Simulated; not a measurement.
Runs of the program on EuMg2Sb2. It takes space group P-3m1 (No. 164, trigonal). Conventional cell: a = 4.695 Å, b = 4.695 Å, c = 7.724 Å, α = 90.00°, β = 90.00°, γ = 120.00°. Around Eu (site symmetry -3m) lie 6 Sb at 3.34 Å. Sb (site symmetry 3m) has 4 Mg at 2.86 to 2.92 Å as nearest neighbours. Around Mg (site symmetry 3m) lie 4 Sb at 2.86 to 2.92 Å.

| task | level | spin | cell | k mesh | cutoff (eV) | smearing | points for each segment of the path | gap on the mesh (eV) | pressure (GPa) | moment (μB) | relaxed volume (Å³/atom) | largest force (eV/Å) |
| --- | --- | --- | --- | --- | --- | --- | --- | --- | --- | --- | --- | --- |
| single point | PBE | collinear, ferromagnetic start | as given | 7 × 7 × 4 | 420 | gaussian 0.012 eV | - | none | 0.4 | 7.00 | - | 0.14 |
| relaxation of cell and atoms | BLYP+D3(BJ) | collinear, ferromagnetic start | relaxed | 7 × 7 × 4 | 420 | fermi-dirac 0.05 eV | - | - | 0.0 | 7.00 | (d) | - |
| relaxation of cell and atoms | BLYP | collinear, ferromagnetic start | relaxed | 7 × 7 × 4 | 420 | fermi-dirac 0.05 eV | - | 0.12 | 0.0 | 7.00 | 31.22 | 0.01 |
| band structure | r2SCAN | non-collinear, ferromagnetic start, SOC | as given | 5 × 5 × 3 | 500 | fermi-dirac 0.05 eV | 14 | - | 0.0 | 6.98 | - | 0.03 |
| relaxation of cell and atoms | BLYP+D4 | collinear, ferromagnetic start | relaxed | 7 × 7 × 4 | 420 | fermi-dirac 0.05 eV | - | - | 0.0 | 7.00 | (c) | 0.01 |
| relaxation of cell and atoms | RPBE | collinear, ferromagnetic start | relaxed | 7 × 7 × 4 | 420 | fermi-dirac 0.05 eV | - | none | 0.0 | 7.00 | (a) | - |
| band structure | r2SCAN | collinear, ferromagnetic start | as given | 7 × 7 × 4 | 500 | fermi-dirac 0.05 eV | 14 | 0.13 | 0.1 | 7.00 | - | 0.03 |
| band structure | PBEsol | non-collinear, ferromagnetic start, SOC | as given | 5 × 5 × 3 | 420 | fermi-dirac 0.05 eV | 14 | none | -1.4 | 6.96 | - | (b) |

Alike in all rows: potentials or basis built-in PAW.

Task: Fill in the values left out.

Result: (a) 30.85; (b) 0.19; (c) 28.79; (d) 27.62.

Caveats: a cell with one magnetic atom can't hold antiferromagnetic order, which such compounds often take; without U or exact exchange the f levels are misplaced, which can close gaps and shift moments and volumes; the PAW data sets come from PBE, with cores solved anew for the run's functional, which leaves a small shift of forces and pressure (some runs); spin-orbit coupling is left out, which moves the levels of the heavy elements (some runs); the plane-wave basis is chosen anew once the cell has moved, so the energies of steps on either side of that aren't comparable (some runs); the magnetic or orbital state may not be the lowest (some runs); odd divisions of the mesh miss points on the zone boundary, where band edges often lie, so the gap on the mesh can be too wide (some runs).

A k mesh can miss the band edges, and rows without SOC leave out spin-orbit coupling on Eu, Sb.

A gap of «none» marks a metal or a gap under the smearing width.

Timing: 8 timed runs behind this (inputs of 5 atoms) needed 4.6 s to 9.1 min of wall time each (median 44 s), on 2 threads of various AMD EPYC and Intel Xeon processors. For example: PBE single point, 4.6 s; BLYP cell relaxation, 16 s; BLYP+D4 cell relaxation, 40 s; RPBE cell relaxation, 47 s; r2SCAN band structure with spin-orbit coupling, 3.3 min; PBEsol band structure with spin-orbit coupling, 9.1 min. Launch command: `dft run input.yaml --threads 2 --pin off --max-ram 5632MiB --backend cpu --events-out ev --progress --plain --runs-dir out`. Each time covers all that its run computed. The hosts were shared, so the times are rough. The program was a development build.
